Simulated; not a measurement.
The system is ZnSiP2.

```
Zn P Si
1.0
    -2.68670    2.68670    5.23003
     2.68670   -2.68670    5.23003
     2.68670    2.68670   -5.23003
Zn P Si
2 4 2
Direct
  0.75000 0.25000 0.50000
  0.00000 0.00000 0.00000
  0.14230 0.62500 0.01730
  0.60770 0.12500 0.98270
  0.87500 0.85770 0.48270
  0.37500 0.39230 0.51730
  0.25000 0.75000 0.50000
  0.50000 0.50000 0.00000
```

The cell is a database's computed one.

| Property | Result |
| --- | --- |
| Program | unnamed code |
| Task | relaxation of cell and atoms |
| Functional | PBE |
| Potentials or basis | built-in PAW earlier set |
| Cutoff | 800 eV |
| Density cutoff | 3200 eV |
| k mesh | 7 × 7 × 7 |
| Occupations | fermi-dirac, width 0.05 eV |
| Spin | no spin polarisation |

At the start: volume 18.88 Å³/atom.

Problem. How do energy, volume and symmetry change on relaxing?

Solution. It ends after 4 steps and the volume is 19.33 Å³/atom (+2.4 %); space group I-42d (No. 122, to 0.05 Å).

The path:
```tsv
step	energy change (eV)	largest force (eV/Å)	volume (Å³)
1	0.0000	0.0564	151.01
2	-0.0218	0.0130	153.40
3	-0.0249	0.0025	154.66
4	-0.0249	0.0026	154.66
```

Final structure:
```yaml
crystal:
  lattice:
    - [-2.70888, 2.70888, 5.26898]
    - [2.70888, -2.70888, 5.26898]
    - [2.70888, 2.70888, -5.26898]
  atoms:
    - { symbol: Zn, position: [0.75000, 0.25000, 0.50000] }
    - { symbol: Zn, position: [0.00000, 0.00000, 0.00000] }
    - { symbol: P, position: [0.14221, 0.62500, 0.01721] }
    - { symbol: P, position: [0.60779, 0.12500, 0.98279] }
    - { symbol: P, position: [0.87500, 0.85779, 0.48279] }
    - { symbol: P, position: [0.37500, 0.39221, 0.51721] }
    - { symbol: Si, position: [0.25000, 0.75000, 0.50000] }
    - { symbol: Si, position: [0.50000, 0.50000, 0.00000] }
```

Caveat: the plane-wave basis is chosen anew once the cell has moved, so the energies of steps on either side of that aren't comparable.

Time and hardware: the PBE cell relaxation behind this (8 atoms in its input) took 1.7 min of wall time on 4 threads of Arm Neoverse V1, with a peak memory of 1.2 GiB. The command was `dft run input.yaml --threads 4 --pin off --max-ram 11264MiB --backend cpu --events-out ev --progress --plain --runs-dir out`. The host was shared, so the time is rough. The program was a development build.
